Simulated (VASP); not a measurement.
# MnO: how does this run end? (DFT+U run)

MnO, Cm (no. 8), 4 atoms in the cell. PBEsol, DFT+U; PAW potentials Mn_pv, O (PBE set).

INCAR:
```
  PREC = Accurate
  ENCUT = 430
  EDIFF = 1E-6
  NELM = 60
  ALGO = Normal
  ISMEAR = 0
  SIGMA = 0.05
  LREAL = F
  LASPH = T
  LMAXMIX = 4
  LORBIT = 11
  LWAVE = F
  LCHARG = F
  GGA = PS
  ISPIN = 2
  MAGMOM = 5 -5 0 0
  ISIF = 2
  AMIX = 1.5
  BMIX = 3
  AMIX_MAG = 3.0
  BMIX_MAG = 3
  LDAU = T
  LDAUTYPE = 2
  LDAUL = 2 -1
  LDAUU = 4 0
  LDAUJ = 0 0
  LDAUPRINT = 1
  IMIX = 1
```

KPOINTS:
```
Automatic mesh
0
Gamma
  6 6 4
  0 0 0
```

POSCAR:
```
MnO
1.0
   -2.9712935166      1.7169813801      0.0000000000
   -0.9866647635     -1.7169813801     -2.8103092467
   -1.9846287531     -3.4339627602      2.8103092467
Mn O
2 2
Direct
    0.0000340000      0.9995680000      0.5002330000
    0.5000340000      0.4995680000      0.0002330000
    0.4999642500      0.0004307500      0.2497667500
    0.9999642500      0.5004307500      0.7497667500
```

Commands:
```
cat potpaw_PBE.64/Mn_pv/POTCAR potpaw_PBE.64/O/POTCAR > POTCAR
mpirun -np 4 vasp_std > vasp.out
```

## Answer

VASP stops with «internal error in RAD_INT: RHOPS /= RHOAE».

Cause: mixing far too strong.

Changes that mend it:
```
- AMIX = 1.5
- BMIX = 3
- AMIX_MAG = 3.0
- BMIX_MAG = 3
- IMIX = 1
+ AMIX = 0.2
+ BMIX = 0.0001
+ AMIX_MAG = 0.8
+ BMIX_MAG = 0.0001
```

The faulty run was also given a lower NELM, to keep it short.

Run times: 3 timed runs behind this (inputs of 4 atoms; 1 unconverged or failed) lasted 20 s to 11 min of wall time each, on 4 MPI ranks of Intel Xeon 6975P-C (Granite Rapids). For example: PBEsol+U relaxation, 11 min. The hosts were shared with other jobs.
